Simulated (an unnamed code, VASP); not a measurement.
# Cross-check of TaMn between VASP and the unnamed code

One calculation is typed for both programs; each brings its own data sets and cutoff. How far apart do they land? The cell is invented: As first built, before any earlier steps moved the atoms: it takes the VCr structure with all of its atoms replaced by other elements, volume scaled by an estimate. It may not be a known or stable phase. The cell is taken from a series of runs on this material, whose earlier steps may have relaxed or scaled it; both programs get it as it stands.

Method: plane waves, with VASP 6.6.1 beside it; single point at PBE, in the unnamed code.

## Step 1: The structure

The structure is orthorhombic, space group Cmmm (No. 65). Conventional cell: a = 3.161 Å, b = 4.594 Å, c = 4.006 Å, α = 90.00°, β = 90.00°, γ = 90.00°. Nearest to Ta lie 4 Mn at 2.55 Å and 4 Ta at 2.79 Å. Nearest to Mn lie 4 Ta at 2.55 Å and 4 Mn at 2.79 Å. As first built, before any earlier steps moved the atoms: sites of the VCr structure (space group 65) filled with other elements, volume scaled by an estimate. Farther neighbours are not listed.

## Step 2: unnamed code: single point, PBE

The unnamed code runs on its default PAW (the set named soft_2) files.

A single point gives forces, pressure and levels at one fixed geometry, so differences don't come from the geometry; what else differs is listed under the comparison.

The input, input.yaml:

```yaml
crystal:
  lattice:
    - [1.5803998169, -2.2971203963, 0.0]
    - [1.5803998169, 2.2971203963, 0.0]
    - [0.0, 0.0, 8.0113817428]
  atoms:
    - { symbol: Ta, position: [0.5, 0.5, 0.25] }
    - { symbol: Ta, position: [0.5, 0.5, 0.75] }
    - { symbol: Mn, position: [0.0, 0.0, 0.0], spin: 4.0 }
    - { symbol: Mn, position: [0.0, 0.0, 0.5], spin: -4.0 }
hamiltonian:
  xc: pbe
  pseudopotentials: { kind: paw }
magnetization:
  spin_polarized: true
kpoints:
  mp_grid: { grid: [7, 7, 2] }
scf:
  occupations: { method: methfessel_paxton, width: 0.1 }
  n_extra_bands: 5
output:
  forces: true
  stress: true
  eigenvalues: true
  write_density: true
  write_potential: true
  elf: true
  volumetric_format: npy
```

Command:

```console
$ dft run input.yaml --threads 2 --pin off --max-ram 4608MiB --backend cpu --events-out ev --progress --plain --runs-dir out
```

Numbers of over 12 decimals in the logs are rounded to 6 here.

The program printed:

```text
scf.n_extra_bands = 5 over 28 filled bands (N_el = 56.0): the run solves 33 bands
Engine: dft, aarch64-unknown-linux-gnu
Pseudopotentials: kind: paw
Pseudopotential: Ta, paw, valence charge 13, recommended cutoff 420 eV (normal), Ta.paw
Pseudopotential: Mn, paw, valence charge 15, recommended cutoff 420 eV (normal), Mn.paw
Functional definition: PBE
  parameter kappa = 0.804
  parameter beta = 0.066725
  exchange = pbe_x(kappa = kappa, mu = beta*pi^2/3)
  correlation = pbe_c(beta = beta)
Crystal: 4 atoms, lattice volume = 58.169 Å³
Basis set: ecut = 420 eV, 1141 PW (Γ), exchange–correlation on 40×40×108 points (8 copies of the dense FFT grid, shifted against one another)
Bands: 33, of which v1, the nominal top of the filled ones, is band 28 counted from 1 (27 counted from 0)
Symmetry: 8 space group operations
Space group: Cmmm (ITA 65), of the structure as read, at distance tolerance 3.9e-5 Å
Magnetic group: BNS 65.488 (UNI 586), of the structure as read, at distance tolerance 3.9e-5 Å
k-points: 32 of 98
Non-local potential: Ta, projectors of the file, l = 0: 3, l = 1: 2, l = 2: 2, l = 3: 1
Non-local potential: Mn, projectors of the file, l = 0: 3, l = 1: 2, l = 2: 3, l = 3: 1
PAW form: soft (Blöchl's): semilocal exchange-correlation on the pseudo side does not see the compensation charge
PAW one-centre angular grid: Ta, 590 points (default); XC on 64 Gauss nodes
PAW one-centre angular grid: Mn, 590 points (default); XC on 64 Gauss nodes
Initial density: superposition of atomic densities (chi_scale 0.1, normalization cell)
Starting moments: Σ|m| = 8 μB on 2 of 4 sites
Starting magnetic order: antiferromagnet; a translation exchanges its spin sublattices: spin-degenerate at every k-point
Initial wavefunctions: pseudopotential atomic-orbital guess
Functional: x = pbe(κ = 0.804, μ = 0.219515), c = pbe(β = 0.066725)
SCF iter   1: F=—  HF=-27664.568168 eV  |F-HF|=—  |Δ(HF+E_count)|=         —  Δρ=1.75e-1 (↑1.75e-1 ↓1.75e-1)  dr2=4.88e0  dr2_m=1.48e1  M=0.000 μB ∫|m|=2.873 μB  β_m=0.30  ethr=3.10e-3  ⟨swp⟩=4.8  Hψ=3479  notcnv=0
Mixer restart at iter 1: flushing history
preconditioner: auto → Kerker (q_TF=auto, 2.711 Å⁻¹)  [metal: Δε(μ)=0.026 eV  Ē_g=3.987 eV  σ=0.100 eV  W_gap=0.15  n_scr=18 (ndim 8)  ℏωp=23.9 eV  f_vac=0.000  D(μ)=4.36/eV (n_scr^D=50)]
spin=Collinear: Kerker preconditioning applied to the charge; magnetization (m = ρ↑ − ρ↓) channel mixes plain (no charge-response kernel on spin).
SCF iter   2: F=—  HF=-27660.903614 eV  |F-HF|=—  |Δ(HF+E_count)|=    3.66e0  Δρ=1.19e-1 (↑1.19e-1 ↓1.19e-1)  dr2=7.83e-1  dr2_m=7.30e0  M=0.000 μB ∫|m|=2.778 μB  β_m=0.55  ethr=3.10e-3  ⟨swp⟩=2.7  Hψ=1958  notcnv=0  defer=9
SCF iter   3: F=—  HF=-27662.539145 eV  |F-HF|=—  |Δ(HF+E_count)|=    1.64e0  Δρ=5.64e-2 (↑5.64e-2 ↓5.64e-2)  dr2=1.33e0  dr2_m=1.21e0  M=0.000 μB ∫|m|=2.249 μB  β_m=0.56  ethr=1.40e-3  ⟨swp⟩=4.0  Hψ=2425  notcnv=0  defer=9
SCF iter   4: F=—  HF=-27661.922414 eV  |F-HF|=—  |Δ(HF+E_count)|=   6.17e-1  Δρ=1.28e-2 (↑1.28e-2 ↓1.28e-2)  dr2=2.68e-1  dr2_m=5.76e-2  M=0.000 μB ∫|m|=1.821 μB  β_m=0.74  ethr=1.40e-3  ⟨swp⟩=2.9  Hψ=2221  notcnv=0  defer=13
SCF iter   5: F=—  HF=-27661.750651 eV  |F-HF|=—  |Δ(HF+E_count)|=   1.72e-1  Δρ=1.06e-2 (↑1.06e-2 ↓1.06e-2)  dr2=2.17e-1  dr2_m=9.15e-3  M=0.000 μB ∫|m|=1.430 μB  β_m=0.85  ethr=4.79e-4  ⟨swp⟩=2.9  Hψ=1656  notcnv=0  defer=13
SCF iter   6: F=—  HF=-27661.860283 eV  |F-HF|=—  |Δ(HF+E_count)|=   1.10e-1  Δρ=7.37e-3 (↑7.37e-3 ↓7.37e-3)  dr2=1.23e-1  dr2_m=2.03e-3  M=0.000 μB ∫|m|=1.417 μB  β_m=0.93  ethr=3.88e-4  ⟨swp⟩=2.1  Hψ=1450  notcnv=0  defer=13
SCF iter   7: F=-27660.058636 eV  HF=-27661.882666 eV  |F-HF|=1.82e0  |Δ(HF+E_count)|=   2.24e-2  Δρ=3.39e-2 (↑3.39e-2 ↓3.39e-2)  dr2=2.20e0  dr2_m=3.76e-3  M=0.000 μB ∫|m|=0.949 μB  β_m=0.93  ethr=2.20e-4  ⟨swp⟩=4.0  Hψ=2703  notcnv=0  defer=13
SCF iter   8: F=-27661.873506 eV  HF=-27661.889992 eV  |F-HF|=1.65e-2  |Δ(HF+E_count)|=   7.33e-3  Δρ=5.11e-3 (↑5.11e-3 ↓5.11e-3)  dr2=2.52e-2  dr2_m=5.77e-3  M=0.000 μB ∫|m|=1.156 μB  β_m=0.96  ethr=2.20e-4  ⟨swp⟩=3.0  Hψ=2466  notcnv=0  defer=12
SCF iter   9: F=-27661.890995 eV  HF=-27661.894077 eV  |F-HF|=3.08e-3  |Δ(HF+E_count)|=   4.09e-3  Δρ=1.49e-3 (↑1.49e-3 ↓1.49e-3)  dr2=3.43e-3  dr2_m=1.64e-4  M=0.000 μB ∫|m|=0.956 μB  β_m=0.93  ethr=4.50e-5  ⟨swp⟩=2.1  Hψ=1584  notcnv=0  defer=12
[...]
Mixer restart at iter 12: flushing history
iteration 12: the input's own smearing fills from here on; a Gaussian of 0.1 eV has filled iterations ahead of it
SCF iter  13: F=—  HF=-27661.885566 eV  |F-HF|=—  |Δ(HF+E_count)|=   5.66e-4  S|Δr|=    0.00e0  Δρ=1.85e-3 (↑1.85e-3 ↓1.85e-3)  dr2=8.80e-3  dr2_m=4.83e-5  M=0.000 μB ∫|m|=0.866 μB  β_m=0.29  ethr=7.97e-10  ⟨swp⟩=4.2  Hψ=3229  notcnv=0  defer=12  recentre
SCF iter  14: F=—  HF=-27661.885014 eV  |F-HF|=—  |Δ(HF+E_count)|=   5.52e-4  S|Δr|=    0.00e0  Δρ=4.74e-4 (↑4.74e-4 ↓4.74e-4)  dr2=5.08e-4  dr2_m=2.54e-5  M=0.000 μB ∫|m|=0.873 μB  β_m=0.11  ethr=7.97e-10  ⟨swp⟩=4.3  Hψ=3219  notcnv=0  defer=12
SCF iter  15: F=—  HF=-27661.884994 eV  |F-HF|=—  |Δ(HF+E_count)|=   2.02e-5  S|Δr|=    0.00e0  Δρ=2.61e-4 (↑2.61e-4 ↓2.61e-4)  dr2=2.88e-5  dr2_m=2.34e-5  M=0.000 μB ∫|m|=0.872 μB  β_m=0.21  ethr=7.97e-10  ⟨swp⟩=3.0  Hψ=2336  notcnv=0  defer=12
SCF iter  16: F=—  HF=-27661.885007 eV  |F-HF|=—  |Δ(HF+E_count)|=   1.36e-5  S|Δr|=    0.00e0  Δρ=1.21e-4 (↑1.21e-4 ↓1.21e-4)  dr2=4.59e-6  dr2_m=6.23e-6  M=0.000 μB ∫|m|=0.870 μB  β_m=0.56  ethr=7.97e-10  ⟨swp⟩=3.0  Hψ=2259  notcnv=0  defer=12
SCF iter  17: F=—  HF=-27661.885014 eV  |F-HF|=—  |Δ(HF+E_count)|=   6.50e-6  S|Δr|=    0.00e0  Δρ=1.44e-5 (↑1.44e-5 ↓1.44e-5)  dr2=4.57e-8  dr2_m=8.43e-8  M=0.000 μB ∫|m|=0.868 μB  β_m=0.78  ethr=1.79e-10  ⟨swp⟩=8.6  Hψ=8284  notcnv=0
SCF iter  18: F=—  HF=-27661.885014 eV  |F-HF|=—  |Δ(HF+E_count)|=   1.00e-7  S|Δr|=    0.00e0  Δρ=8.74e-6 (↑8.74e-6 ↓8.74e-6)  dr2=5.44e-8  dr2_m=2.41e-8  M=0.000 μB ∫|m|=0.868 μB  β_m=0.89  ethr=8.16e-11  ⟨swp⟩=7.4  Hψ=6523  notcnv=0
SCF iter  19: F=—  HF=-27661.885014 eV  |F-HF|=—  |Δ(HF+E_count)|=   2.91e-8  S|Δr|=    0.00e0  Δρ=3.20e-6 (↑3.20e-6 ↓3.20e-6)  dr2=9.17e-9  dr2_m=3.27e-9  M=0.000 μB ∫|m|=0.867 μB  β_m=0.94  ethr=8.16e-11  ⟨swp⟩=7.3  Hψ=6566  notcnv=0
SCF iter  20: F=—  HF=-27661.885014 eV  |F-HF|=—  |Δ(HF+E_count)|=   6.96e-9  S|Δr|=    0.00e0  Δρ=4.58e-6 (↑4.58e-6 ↓4.58e-6)  dr2=4.21e-8  dr2_m=2.54e-9  M=0.000 μB ∫|m|=0.867 μB  β_m=0.97  ethr=1.64e-11  ⟨swp⟩=7.3  Hψ=6156  notcnv=0  recentre
SCF iter  21: F=-27661.885014 eV  HF=-27661.885014 eV  |F-HF|=1.75e-8  |Δ(HF+E_count)|=  2.18e-10  S|Δr|=    0.00e0  Δρ=2.98e-6 (↑2.98e-6 ↓2.98e-6)  dr2=1.84e-8  dr2_m=7.01e-10  M=0.000 μB ∫|m|=0.867 μB  ethr=1.64e-11  ⟨swp⟩=6.8  Hψ=5844  notcnv=0
SCF 1 converged in 21 iterations: F = -27661.885014 eV  dr2 = 1.84e-8
  greatest PAW one-centre occupation: 1.000 electrons in one spin orbital (limit 2), on the Mn atom at site 3 (counted from 0), in its partial waves of l = 0
this state was not tested for a lower state beside it, because cold or Methfessel-Paxton smearing, or corrected tetrahedra, fill the levels in a way that the test cannot read (fill_not_monotonic; see scf.lower_state_search)
SCF converged after 21 iterations
Magnetization: 0.0000 μB (28.0000 up, 28.0000 down)
Absolute magnetization: 0.8689 μB (∫|ρ↑−ρ↓|, with the PAW one-centre terms)
Spin contamination: 0.1877 ħ² per cell (⟨S²⟩ above its minimum at these occupations)
Per-site moments (μB) at R_I (Å): [(-3.8473629635584466e-16, 1.052405), (3.969991114143055e-16, 1.052405), (0.380953, 1.052405), (-0.380953, 1.052405)]
Free energy (F): -27661.885014 eV
Harris-Foulkes:  -27661.885014 eV  (|F-HF|=1.75e-8)
Internal energy: -27661.886506 eV  (E = F + TS)
E sigma→0 (E₀):  -27661.885387 eV
Entropy (-TS):   0.001492 eV (0.373 meV/atom)
Fermi energy:    19.202151 eV
--- Per-component energies (eV) ---
  E_band       = -546.800803
  E_kinetic    = 1349.878701
  E_local      = -4671.315795  (includes V_loc(G=0)·N_el)
  E_nonlocal   = 506.730419
  E_hartree    = 1894.832085
  E_xc         = -667.889752
  E_vxc        = -703.987108  (∫ρ·V_xc dr)
  E_paw        = -19389.552293  (= ΣΔE_a)
  E_vpaw       = -817.762356  (= ΣTr[D̂ρ^β])
  E_aug_tail   = 0.000301  (compensation charges beyond the density's cutoff)
  E_ewald      = -6684.570173
  E_smearing   = 0.001492  (= −TS)
  E_closure    = 0.000000  (closes the sum)
  Σ components = -27661.885014   (vs F -27661.885014, Δ=0.00e0)
--- Forces (eV/Å), atoms counted from 1 ---
  atom   1  Ta     0.00000000     0.00000000    -0.00000000
  atom   2  Ta     0.00000000     0.00000000     0.00000000
  atom   3  Mn     0.00000000     0.00000000     0.00000000
  atom   4  Mn    -0.00000000     0.00000000     0.00000000
  max |Σ_I F_I| component: 6.21e-30 eV/Å
--- Stress (GPa, compression-positive) ---
        1.441425       0.000000       0.000000
        0.000000       0.748450       0.000000
        0.000000       0.000000       3.126609
  P = ⅓ Tr σ = 1.7722 GPa (17.722 kbar)
--- Band table (eV; the first three rows and the last of 64) ---
  k-point 0 ↑: bands = [... 24 lower, 18.3358, 18.3816, 19.0355, 19.1298, 19.1307, 19.4731, 19.6453, 19.7360, ... 1 higher]
  k-point 1 ↑: bands = [... 24 lower, 18.4381, 18.7455, 18.9828, 19.0347, 19.0930, 19.1363, 19.3702, 19.6382, ... 1 higher]
  k-point 2 ↑: bands = [... 24 lower, 18.0000, 18.2816, 18.3556, 19.0570, 19.0761, 19.5456, 19.7109, 20.4274, ... 1 higher]
  k-point 31 ↓: bands = [... 24 lower, 17.9165, 18.0291, 19.7969, 19.8459, 20.0389, 20.1196, 22.0013, 22.0759, ... 1 higher]
```

Elapsed: 9.6 s, on 2 threads of Arm Neoverse V2, shared host; peak memory 0.44 GiB.

The column dr2 measures how far the density is from self-consistency, as an energy; F and HF (Harris–Foulkes) agree once it is small.

The run ends at a pressure of 1.77 GPa.

(Part 1 of 2 ends here.)

[Lines on the potential files, build, host, timing and source positions are cut from VASP's logs without a mark.]

[Logs are printed without paths, hosts, clocks, repeated set-up lines and the standing remarks that a program may print on its own settings, such as how far it seeks lower states.]

[Hosts, paths, dates, database ids (printed as entryN), source tags and the programs' standing remarks are cut or masked in the printed files.]
